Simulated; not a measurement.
**Defect calculation, host MoS$_{2}$**

The calculation used DFT PBE+D3(BJ), scalar-relativistic, plane waves, PAW. Settings: 420 eV cutoff, 2×2×2 k-mesh, shifted by half a step, Gaussian smearing of 0.01 eV, collinear spin.

Host crystal, relaxed:

```
Mo S
1.0
     3.14998    0.00000    0.00000
    -1.57499    2.72797    0.00000
     0.00000    0.00000    6.64743
Mo S
1 2
Direct
  0.00000 0.00000 0.00000
  0.33333 0.66667 0.23563
  0.33333 0.66667 0.76437
```

Supercell of 36 atoms, rows in host cell vectors: 0 -2 1; 2 2 1; -2 0 1. Atoms relax at the host's cell from a start displaced at random by 0.06 Å near the defect, so other minima may exist. The cell is small, so energies carry finite-size errors of tenths of an eV. The host's Kohn–Sham gap is 1.20 eV. Atoms are taken from and returned to the elements' standard states. Charged cells are corrected for image charges with the computed static dielectric tensor (mean 11.0) and aligned with the host's potential at far atoms (alignment terms reach 0.30 eV; the program doubts the alignment in some charges, where it is up to 0.30 eV). No band-filling term is added, and the Fermi level counts from the host's valence band top.

Starting moments were lost in some runs.

The defect is an interstitial at (0.000, 0.000, 0.500) of the host cell.

| charge | E_f at the valence band top (eV) | over the neutral state (eV) | moment (μB) | largest move (Å) | atoms near the site |
| --- | --- | --- | --- | --- | --- |
| +1 | 0.68 | -0.82 | 0.00 | 0.01 | 4 S at 2.52 Å, 2 S at 2.53 Å |
| 0 | 1.50 | 0.00 | 0.00 | 0.02 | 4 S at 2.51 Å, 2 S at 2.52 Å |

Among the charges computed the stable one is +1 at the valence band top, changing to 0 at 0.82 eV. In charge 0 the cell has partly filled bands: a level of the defect may be part filled, the carrier may sit in the host's bands, or levels may cross between the k points, so transitions that involve it are doubtful. Other sites of the defect weren't tried.

(1) Which element is it? Judge by the nearest distance in charge 0 and covalent radii.
A. Cu
B. O
C. Y
D. Rb
E. Ba

Answers

(1) A. The nearest neighbour is S at 2.51 Å, and the summed covalent radii with S are 3.20 Å for Ba, 2.37 Å for Cu, 1.71 Å for O, 3.25 Å for Rb, 2.95 Å for Y, so Cu fits best. Bonds can miss such sums by a tenth of an ångström or more.

This form isn't the usual stable structure of the compound.

Wall time of the runs, where recorded: PBE+D3(BJ) single point (36 atoms), 5.1 s on 4 threads of AMD EPYC 9R45 (Zen 5); PBE+D3(BJ) relaxation (2 runs, 37 atoms), 3.1 to 6.5 min each on 4 threads of Arm Neoverse V2. Launch command: `dft run input.yaml --threads 4 --pin off --max-ram 10240MiB --backend cpu --events-out ev --progress --plain --runs-dir out`. The times give a sense of scale, and aren't a controlled comparison. The machines were shared with other jobs. The program was a development build.
